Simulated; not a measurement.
# Hg: the change of energy above lowest point and pressure with volume scale

Free energy against uniform scaling of the volume at fixed shape and fractions; periodic cell, basis, potentials, k mesh and filling as listed. The results are calculated, by an electronic-structure code.

The cell before it is scaled or strained (space group P6_3/mmc, No. 194):
```
CELL_PARAMETERS angstrom
3.47330 0.00000 0.00000
-1.73670 3.00800 0.00000
0.00000 0.00000 5.50580
ATOMIC_POSITIONS crystal
Hg 0.66667 0.33333 0.75000
Hg 0.33333 0.66667 0.25000
```

Settings of every row: functional PBE; dispersion none; potentials PAW; wave cutoff 500 eV; density cutoff 2000 eV; k mesh 8x8x4; k shift 0x0x0; occupations fermi dirac; smearing width 0.1 eV; spin none.

Limits: coarse k mesh, up to 40 meV an atom off; minimum outside the range; no spin-orbit coupling, which can matter with elements this heavy; the cell comes from a prototype or a list of computed structures and needn't be the stable phase.

| row | volume scale | V (Å³/atom) | energy above lowest point (meV/atom) | pressure (GPa) |
| --- | --- | --- | --- | --- |
| 1 | 0.9406 | 27.053 | 18.5 | 1.58 |
| 2 | 0.9703 | 27.907 | ? | ? |
| 3 | 1 | 28.761 | 5.8 | 0.85 |
| 4 | 1.0297 | 29.616 | 2.1 | 0.53 |
| 5 | 1.0594 | 30.47 | 0 | 0.26 |

Question: what energy above lowest point and pressure should row 2 give?

Worked fit of energy above lowest point. Take u = (V_r/V)^(2/3) − 1 with V_r = 29.188 Å³ an atom, which is twice the finite (Eulerian) strain; such expansions in the strain, on which the Birch-Murnaghan equation of state is built, carry the rest volume and the bulk modulus. The shown rows have u = 0.05194, 0.00987, -0.00966, -0.02825. Least squares give energy above lowest point = 3.76 + 186.4 × u + 1878 × u² meV/atom; a straight line predicts inner rows, each left out in turn, worse (root mean square 1.8 against 0.062 meV/atom). All shown rows lie on it to the printed digit. The withheld row has u = 0.03037, so the fit gives 3.76 + 186.4 × (0.03037) + 1878 × (0.03037)² = 11.2 meV/atom.

The calculation gave 11.2 meV/atom. The fit meets it to the printed digit.

Worked fit of pressure. Take u = (V_r/V)^(2/3) − 1 with V_r = 29.188 Å³ an atom, which is twice the finite (Eulerian) strain; such expansions in the strain, on which the Birch-Murnaghan equation of state is built, carry the rest volume and the bulk modulus. The shown rows have u = 0.05194, 0.00987, -0.00966, -0.02825. Least squares give pressure = 0.687 + 15.9 × u + 25.3 × u² GPa; a straight line predicts inner rows, each left out in turn, worse (root mean square 0.025 against 0.011 GPa). The rows lie off it by 0.00, 0.00, -0.01, 0.00. The withheld row has u = 0.03037, so the fit gives 0.687 + 15.9 × (0.03037) + 25.3 × (0.03037)² = 1.19 GPa.

The calculation gave 1.19 GPa. The fit meets it to the printed digit.

Run times: 5 timed runs behind this (inputs of 2 atoms) took 0.85 to 0.92 s of wall time each (median 0.88 s), on one thread (processor not recorded). The program was a development build.
